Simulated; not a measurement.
# BaRu2As2 (I4/mmm): equation of state

The task here is to estimate one member of a computed series from the others.

Computed with an electronic-structure code (DFT PBE, scalar-relativistic, plane waves, PAW, unless a step's input says otherwise).

## The structure to begin with

The structure is tetragonal, space group I4/mmm (No. 139). The conventional cell has a = 4.194 Å, b = 4.194 Å, c = 12.333 Å, α = 90.00°, β = 90.00°, γ = 90.00°. Around Ba (site symmetry 4/mmm) lie 8 As at 3.49 Å and 8 Ru at 3.73 Å. Around As (site symmetry 4mm) lie 4 Ru at 2.44 Å and 4 Ba at 3.49 Å. Ru (site symmetry -4m2) has 4 As at 2.44 Å as nearest neighbours.

As a file:

```xyz
5
Lattice="-2.0969 2.0969 6.1663 2.0969 -2.0969 6.1663 2.0969 2.0969 -6.1663" Properties=species:S:1:pos:R:3 pbc="T T T"
Ba    0.0000    0.0000    0.0000
As    0.0000    0.0000    8.0095
As    0.0000    0.0000    4.3231
Ru    0.0000    2.0969    3.0831
Ru    2.0969    0.0000    3.0831
```

This cell comes from an earlier session at PBE: 21.690 Å³/atom at 0.00 GPa, on a 14×14×14 mesh.

Volume factors to run: 0.980, 1.020, 0.960, 1.040.

Set-up of the first run:

input.yaml reads:

```yaml
crystal:
  lattice:
    - [-2.0827914537, 2.0827914537, 6.1249076023]
    - [2.0827914537, -2.0827914537, 6.1249076023]
    - [2.0827914537, 2.0827914537, -6.1249076023]
  atoms:
    - { symbol: Ba, position: [0.0, 0.0, 0.0] }
    - { symbol: As, position: [0.6494585296, 0.6494585296, 0.0] }
    - { symbol: As, position: [0.3505414704, 0.3505414704, 0.0] }
    - { symbol: Ru, position: [0.75, 0.25, 0.5] }
    - { symbol: Ru, position: [0.25, 0.75, 0.5] }
basis:
  ecutwfc: 420
  ecutrho_ratio: 4
kpoints:
  mp_grid: { grid: [14, 14, 14] }
hamiltonian:
  xc: pbe
scf:
  occupations: { method: gaussian, width: 0.05 }
output:
  forces: true
  stress: true
  eigenvalues: true
relax:
  f_tol: 0.01
  max_steps: 40
  cell: { stress_tol: 0.1, fix: [volume] }
```

On the command line:

```bash
$ dft run input.yaml --threads 2 --pin off --max-ram 5120MiB --backend cpu --events-out ev --progress --plain --runs-dir out
```

Among the steps run: At 0.980 of the relaxed volume; Scaling the volume by 1.020; Volume × 0.960; Volume × 1.040.

One of the session's tables, all rows but one given; the rest of the session is left out.

It belongs to the step «Energy and pressure against volume». 

```
volume (Å³/atom)  energy (meV/atom)  pressure (GPa)
          20.822               8.37            3.23
          21.256                  ?               ?
          21.690               0.00            0.00
          22.124               1.94           -1.39
          22.557               7.39           -2.62
```

Estimate the missing values for volume (Å³/atom) = 21.256.

Worked estimate for «energy (meV/atom)». A straight line through the neighbours (20.822, 8.37) and (21.690, 0.00) gives 8.37 + (0.00 − 8.37) × (21.256 − 20.822) / (21.690 − 20.822) = 4.18; a parabola fitted to 3 rows on both sides gives 2.14.

As computed: energy (meV/atom): 2.00; pressure (GPa): 1.52. In «energy (meV/atom)» the line misses by +2.18 and the parabola by +0.14.

Wall time of the runs with 5 atoms in the input, where recorded: PBE fixed-volume relaxation (4 runs), 2.9 to 3 min each; PBE single point, 3.7 min. They ran on 2 threads of Arm Neoverse V1. This isn't a like-for-like benchmark. The hosts were shared with other jobs. The program was a development build.
